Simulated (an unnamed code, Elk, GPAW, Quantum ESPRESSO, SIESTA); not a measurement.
# One calculation of AlRh, 5 ways

```xyz
2
Lattice="2.9773 0.0000 0.0000 0.0000 2.9773 0.0000 0.0000 0.0000 2.9773" Properties=species:S:1:pos:R:3 pbc="T T T"
Rh    1.4887    1.4887    1.4887
Al    0.0000    0.0000    0.0000
```

The cell comes from a database or a generator and needn't be the stable form of this composition.

Alike in all runs: task equation of state; functional LDA; k mesh 9 × 9 × 9; occupations fermi-dirac, width 0.05 eV; no spin polarisation; no spin-orbit coupling. LDA stands for any of its common fits.

| program and potentials | plane-wave cutoff (eV) | notes | equilibrium volume (Å³/atom) | bulk modulus (GPa) |
| --- | --- | --- | --- | --- |
| SIESTA, files PseudoDojo sr-lda-0.4.1-standard, DZP (energy shift 0.003 Ry; two zetas on semicore shells) | - | atomic basis | 12.88 | 225.9 |
| Quantum ESPRESSO, GBRV 1.5 LDA | 612 | - | 12.84 | 225.9 |
| GPAW, the program's PAW data sets (release 1.2.1) made for this functional | 600 | - | 12.92 | 221.7 |
| unnamed code, all-electron LAPW, scalar-relativistic | - | - | 12.81 | 225.4 |
| Elk, all-electron APW+lo, large basis | - | - | ? | ? |

Question: Estimate from the other rows what the run with Elk, all-electron APW+lo, large basis gave.

Answer: Equilibrium volume 12.82 Å³/atom; bulk modulus 225.4 GPa. The other rows, which needn't bracket it: equilibrium volume 12.81 to 12.92; bulk modulus 221.7 to 225.9.

Timing (inputs of 2 atoms): LDA equation of state in Quantum ESPRESSO, 40 s on 2 MPI ranks. The hosts were shared with other jobs. The unnamed code was a development build. The version of Quantum ESPRESSO was 7.5.
